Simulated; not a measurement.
# ZrBr₃: competing structures

Method: DFT PBE, scalar-relativistic, plane waves, PAW. Settings: cutoff 420 eV, Γ-centred meshes no coarser than 0.19 Å⁻¹ for metals and 0.3 Å⁻¹ for insulators (2π included), Gaussian smearing.

All energies are static (0 K, no zero-point motion). Only the structures computed here compete, so a lower one can exist. The k mesh leaves about 4 meV/atom of noise in metals. No dispersion correction is applied, so the spacing between layers, chains or molecules is poorly fixed, and with it the volume and density (ZrBr3 P6_3/mcm). No run is spin-polarised.

```tsv
#	started from	space group	atoms	V (Å³/atom)	ΔE (meV/atom)	gap on mesh (eV)
1	database cell	P6_3/mcm (No. 193)	8	38.5	0	0.00
2	AlF3 type	R-3c (No. 167)	8	32.3	203	0.00
3	anti-Li3N type	P6/mmm (No. 191)	4	30.0	429	0.00
4	BiF3 (D0_3) type	Fm-3m (No. 225)	4	22.8	998	0.00
5	Cu3Au (L1_2) type	Pm-3m (No. 221)	4	24.1	1251	0.00
```

The lowest structure: Space group P6_3/mcm (No. 193), hexagonal, a = 7.537 Å, c = 6.261 Å. Zr is coordinated by 6 Br at 2.71 Å and 2 Zr at 3.13 Å; Br is coordinated by 2 Zr at 2.71 Å. Its energy against the elements is -1.42 eV/atom. The zero of energy is the lowest elemental structures computed at the same level; no fitted shifts are applied.

Space group P6_3/mcm (No. 193). a = 7.537 Å, b = 7.537 Å, c = 6.261 Å, α = 90.00°, β = 90.00°, γ = 120.00°
| atom | site | symmetry | x | y | z |
| --- | --- | --- | --- | --- | --- |
| Zr | 2b | -3.m | 0.0000 | 0.0000 | 0.5000 |
| Br | 6g | m2m | 0.7067 | 0.0000 | 0.7500 |

The second: Space group R-3c (No. 167), trigonal, a = 6.963 Å, c = 18.452 Å. Around Zr lie 6 Br at 2.69 Å; Br has 2 Zr at 2.69 Å.

Time and hardware: 9 of the runs behind this (inputs of 2 to 8 atoms) took 11 s to 4.4 min of wall time each (median 39 s), on one thread of Arm Neoverse V1 or Intel Xeon 6975P-C (Granite Rapids), where recorded. Launch command of the longest: `dft run input.yaml --threads 1 --pin off --max-ram 2560MiB --backend cpu --events-out ev --progress --plain --runs-dir out`. Some hosts were shared, so the times are rough. The program was a development build.
